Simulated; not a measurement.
**YF3 with an F vacancy: Gradients around a point defect**

Defect: an F vacancy, cell charge +1, 31 atoms; a supercell of YF3 (space group Pnma) built from a computed structure from the Materials Project (it need not be an observed phase), with the ions relaxed around the defect (PBE).

```cif
data_Y8F23
_symmetry_space_group_name_H-M 'Cm'
_symmetry_Int_Tables_number 8
_cell_length_a 8.7108
_cell_length_b 13.7124
_cell_length_c 7.7316
_cell_angle_alpha 90.000
_cell_angle_beta 124.286
_cell_angle_gamma 90.000
loop_
_atom_site_label
_atom_site_type_symbol
_atom_site_symmetry_multiplicity
_atom_site_Wyckoff_symbol
_atom_site_fract_x
_atom_site_fract_y
_atom_site_fract_z
Y1 Y 4 b 0.2797 0.2500 0.3678
Y3 Y 2 a 0.3948 0.5000 0.1206
Y4 Y 2 a 0.9020 0.5000 0.1239
Y5 Y 4 b 0.3405 0.2464 0.8683
Y7 Y 2 a 0.4569 0.5000 0.6474
Y8 Y 2 a 0.9861 0.5000 0.6296
F9 F 4 b 0.2254 0.0906 0.8266
F10 F 4 b 0.2346 0.5934 0.8280
F11 F 4 b 0.3818 0.1469 0.6540
F12 F 4 b 0.8991 0.1614 0.6676
F13 F 4 b 0.3891 0.4105 0.3637
F14 F 4 b 0.8432 0.4090 0.3304
F15 F 4 b 0.0235 0.3479 0.1661
F16 F 4 b 0.5143 0.3432 0.1636
F17 F 2 a 0.1503 0.5000 0.4724
F18 F 4 b 0.1801 0.7478 0.0207
F20 F 2 a 0.0796 0.5000 0.9812
F21 F 2 a 0.0693 0.0000 0.9871
F22 F 4 b 0.0907 0.2549 0.5229
```

One atom of each set is listed; the run and its k-mesh use a cell of 31 atoms with edges of 8.12, 7.73, 9.37 Å.

The vacancy sits at fractional position (0.1571, 0.0000, 0.4782).

All values are calculated (DFT, PBE, plane waves and PAW, scalar-relativistic, 420 eV cutoff, Γ-centred 3×3×3 k-points, Fermi–Dirac smearing 0.01 eV, cell charge +1), not measured.

V_zz is the principal component of the electric field gradient with the largest magnitude, and η = (V_xx − V_yy)/V_zz.

The last gradient column comes from a run on the pure host: its own cell of 16 atoms at the same lattice, PBE, 4×4×6 k-points, ions relaxed with PBE. Small differences can come from the two k-meshes. Its pressure is 4 GPa.

**Question.** List the sites by distance from the defect with their parameters.

**Answer.** The run is not spin-polarised.

| site | atoms alike | distance (Å) | to the next image (Å) | V_zz (10²¹ V/m²) | η | V_zz (η) in the pure host |
| --- | --- | --- | --- | --- | --- | --- |
| F13 | 2 | 2.33 | 6.21 | -4.58 | 0.38 | -5.25 (0.49) |
| Y3 | 1 | 2.40 | 5.48 | 11.26 | 0.38 | 6.60 (0.46) |
| Y8 | 1 | 2.41 | 5.83 | 10.80 | 0.33 | 6.60 (0.46) |
| F11 | 2 | 2.60 | 5.89 | -4.39 | 0.90 | -5.25 (0.49) |
| Y7 | 1 | 2.71 | 5.63 | 9.61 | 0.43 | 6.60 (0.46) |
| F9 | 2 | 2.71 | 5.54 | -4.60 | 0.56 | -5.25 (0.49) |
| Y5 | 2 | 4.20 | 5.22 | 6.04 | 0.71 | 6.60 (0.46) |
| F18 | 2 | 4.98 | 5.03 | -5.30 | 0.39 | -5.61 (0.40) |

The nearest sites are listed, then the nearest (where missing) and the farthest of each element: 8 of 19 sites, with |V_zz| up to 6.27 on the others.

Against the pure host, among the host's own atoms, the gradient tensor moves most on Y8 at 2.41 Å, by 8.28 along its most changed direction (V_zz from 6.60 to 10.80); on F18, the farthest listed (4.98 Å), it moves by 0.52.

The defect repeats with the cell of 31 atoms, so it feels its images. F18 lies about as near to a second image as to the first, so V_zz and η there (zeros too) aren't those beside a lone defect. A uniform background compensates the cell's charge. Without spin–orbit coupling (the program notes it for Y) the gradients can shift by some per cent, and by up to a factor of two, as the program warns. The cell keeps the host's lattice, and with the defect in it the PBE pressure is 6 GPa (in a charged cell this depends on the convention for the mean potential). Where η is near 1 the sign of V_zz means little.

Of two timed runs behind this (inputs of 16 to 31 atoms), the shorter needed 37 s of wall time and the longer 5.6 min, on 1 to 4 threads of Arm Neoverse N1 or Intel Xeon Platinum 8259CL (Skylake/Cascade Lake). Launch command of the longer: `dft run input.yaml --threads 1 --pin off --max-ram 3072MiB --backend cpu --events-out ev --progress --plain --runs-dir out`. The machines were shared with other jobs. The program was a development build.
